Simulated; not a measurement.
## WSe$_{2}$: N interstitial

Theory: DFT PBE+D3(BJ), scalar-relativistic, plane waves, PAW. (420 eV cutoff, 2×2×2 k-mesh, Gaussian smearing of 0.01 eV, collinear spin in charge 0, -2 alone)

Host crystal, relaxed:

```
W Se
1.0
     3.27904    0.00000    0.00000
    -1.63952    2.83973    0.00000
     0.00000    0.00000   12.79282
W Se
2 4
Direct
  0.66667 0.33333 0.25002
  0.33333 0.66667 0.74998
  0.33333 0.66667 0.38168
  0.66667 0.33333 0.88164
  0.33333 0.66667 0.11836
  0.66667 0.33333 0.61832
```

Supercell of 42 atoms, rows in host cell vectors: 3 1 0; -2 -3 0; 0 0 -1. Atoms relax at the host's cell, keeping the symmetry that the supercell leaves at the site. The cell is small, so energies carry finite-size errors of tenths of an eV. The host's Kohn–Sham gap is 0.87 eV.

Spin-orbit coupling is left out, which matters for the bands and energies of heavy elements.

Defect: N interstitial, charge -2.

Command:

```bash
dft run input.yaml --threads 4 --pin off --max-ram 10240MiB --backend cpu --events-out ev --progress --plain --runs-dir out
```

The input:

```yaml
crystal:
  lattice:
    - [8.1976014835, 2.8397324539, 0.0]
    - [-1.6395202967, -8.5191973617, 0.0]
    - [0.0, 0.0, -12.7928244327]
  atoms:
    - { symbol: W, position: [0.3333333333, 0.6666666667, 0.7493824972] }
    - { symbol: W, position: [0.7632689131, 0.8106407819, 0.7502817585] }
    - { symbol: W, position: [0.4771757477, 0.3820353474, 0.7477843188] }
    - { symbol: W, position: [0.1893592181, 0.9526281311, 0.7502817585] }
    - { symbol: W, position: [0.9048595996, 0.5228242523, 0.7477843188] }
    - { symbol: W, position: [0.6179646526, 0.0951404004, 0.7477843188] }
    - { symbol: W, position: [0.0473718689, 0.2367310869, 0.7502817585] }
    - { symbol: W, position: [0.0951404004, 0.4771757477, 0.2522156812] }
    - { symbol: W, position: [0.5228242523, 0.6179646526, 0.2522156812] }
    - { symbol: W, position: [0.2367310869, 0.1893592181, 0.2497182415] }
    - { symbol: W, position: [0.9526281311, 0.7632689131, 0.2497182415] }
    - { symbol: W, position: [0.6666666667, 0.3333333333, 0.2506175028] }
    - { symbol: W, position: [0.3820353474, 0.9048595996, 0.2522156812] }
    - { symbol: W, position: [0.8106407819, 0.0473718689, 0.2497182415] }
    - { symbol: Se, position: [0.0958150271, 0.4755363535, 0.6173214586] }
    - { symbol: Se, position: [0.5244636465, 0.6202786736, 0.6173214586] }
    - { symbol: Se, position: [0.2376414975, 0.1901580177, 0.6181147337] }
    - { symbol: Se, position: [0.9525165202, 0.7623585025, 0.6181147337] }
    - { symbol: Se, position: [0.6666666667, 0.3333333333, 0.6159070864] }
    - { symbol: Se, position: [0.3797213264, 0.9041849729, 0.6173214586] }
    - { symbol: Se, position: [0.8098419823, 0.0474834798, 0.6181147337] }
    - { symbol: Se, position: [0.3333333333, 0.6666666667, 0.1203707968] }
    - { symbol: Se, position: [0.7658212485, 0.8127886789, 0.1163706103], spin: 0.143 }
    - { symbol: Se, position: [0.4770121583, 0.3824552778, 0.1190677937] }
    - { symbol: Se, position: [0.1872113211, 0.9530325696, 0.1163706103], spin: 0.143 }
    - { symbol: Se, position: [0.9054431195, 0.5229878417, 0.1190677937] }
    - { symbol: Se, position: [0.6175447222, 0.0945568805, 0.1190677937] }
    - { symbol: Se, position: [0.0469674304, 0.2341787515, 0.1163706103], spin: 0.143 }
    - { symbol: Se, position: [0.0945568805, 0.4770121583, 0.8809322063] }
    - { symbol: Se, position: [0.5229878417, 0.6175447222, 0.8809322063] }
    - { symbol: Se, position: [0.2341787515, 0.1872113211, 0.8836293897], spin: 0.143 }
    - { symbol: Se, position: [0.9530325696, 0.7658212485, 0.8836293897], spin: 0.143 }
    - { symbol: Se, position: [0.6666666667, 0.3333333333, 0.8796292032] }
    - { symbol: Se, position: [0.3824552778, 0.9054431195, 0.8809322063] }
    - { symbol: Se, position: [0.8127886789, 0.0469674304, 0.8836293897], spin: 0.143 }
    - { symbol: Se, position: [0.3333333333, 0.6666666667, 0.3840929136] }
    - { symbol: Se, position: [0.7623585025, 0.8098419823, 0.3818852663] }
    - { symbol: Se, position: [0.4755363535, 0.3797213264, 0.3826785414] }
    - { symbol: Se, position: [0.1901580177, 0.9525165202, 0.3818852663] }
    - { symbol: Se, position: [0.9041849729, 0.5244636465, 0.3826785414] }
    - { symbol: Se, position: [0.6202786736, 0.0958150271, 0.3826785414] }
    - { symbol: Se, position: [0.0474834798, 0.2376414975, 0.3818852663] }
    - { symbol: "N", position: [0.0, 0.0, 0.0], spin: 0.143 }
  host:
    lattice:
      - [3.2790405934, 0.0, 0.0]
      - [-1.6395202967, 2.8397324539, 0.0]
      - [0.0, 0.0, 12.7928244327]
    atoms:
      - { symbol: W, position: [0.6666666667, 0.3333333333, 0.2500158187] }
      - { symbol: W, position: [0.3333333333, 0.6666666667, 0.7499841813] }
      - { symbol: Se, position: [0.3333333333, 0.6666666667, 0.3816757244] }
      - { symbol: Se, position: [0.6666666667, 0.3333333333, 0.881643647] }
      - { symbol: Se, position: [0.3333333333, 0.6666666667, 0.118356353] }
      - { symbol: Se, position: [0.6666666667, 0.3333333333, 0.6183242756] }
total_charge: -2
basis:
  ecutwfc: 420
  xc_grid: 2
kpoints:
  mp_grid: { grid: [2, 2, 2], shift: [0.0, 0.0, 0.0] }
hamiltonian:
  xc: pbe
  dispersion: d3bj
scf:
  occupations: { method: gaussian, width: 0.01 }
output:
  forces: true
  stress: false
  eigenvalues: true
  populations: true
  charged_corrections:
    defect_position: [0.0, 0.0, 0.0]
    epsilon: [[15.759, 0.0, 0.0], [0.0, 15.759, 0.0], [0.0, 0.0, 8.2223]]
  write_density: true
  write_potential: true
  elf: true
  volumetric_format: npy
magnetization:
  spin_polarized: true
relax:
  adjacent_minimum: "off"
  f_tol: 0.025
  max_steps: 45
```

From the output:

```
Warning: RAYON_NUM_THREADS=4 ignored (pool sized by the plan → 4); use --threads N
Crystal: 43 atoms, lattice volume = 833.851 Å³
Basis set: ecut = 420 eV, 16321 PW (Γ), exchange–correlation on 120×120×180 points (8 copies of the dense FFT grid, shifted against one another)
Bands: 392, of which v1, the nominal top of the filled ones, is band 326 counted from 1 (325 counted from 0)
Symmetry: 6 space group operations
Space group: P-3 (ITA 147), of the structure as read, at distance tolerance 9.4e-5 Å
k-points: 4 of 8
relax step   1: F+E_penalty+E_count = -298914.39932084 eV  Δ(F+E_penalty+E_count) = +0.000e0 eV  max|allowed force component| = 1.595e-1 eV/Å  Δτ_max = 0.0000 Å
relax step   2: F+E_penalty+E_count = -298914.36500617 eV  Δ(F+E_penalty+E_count) = +3.431e-2 eV  max|allowed force component| = 1.650e-1 eV/Å  Δτ_max = 0.0607 Å
relax step   3: F+E_penalty+E_count = -298914.40658660 eV  Δ(F+E_penalty+E_count) = -7.266e-3 eV  max|allowed force component| = 3.205e-2 eV/Å  Δτ_max = 0.0167 Å
relax step   4: F+E_penalty+E_count = -298914.40677221 eV  Δ(F+E_penalty+E_count) = -1.856e-4 eV  max|allowed force component| = 1.220e-2 eV/Å  Δτ_max = 0.0024 Å
SCF converged after 6 iterations
Free energy (F): -298914.406772 eV
E sigma→0 (E₀):  -298914.406763 eV
Fermi energy:    14.279932 eV
```

The relaxation gained 0.01 eV in 4 steps. Time: 9 min on 4 threads of Arm Neoverse V1, on a shared host, peak memory 5.9 GiB.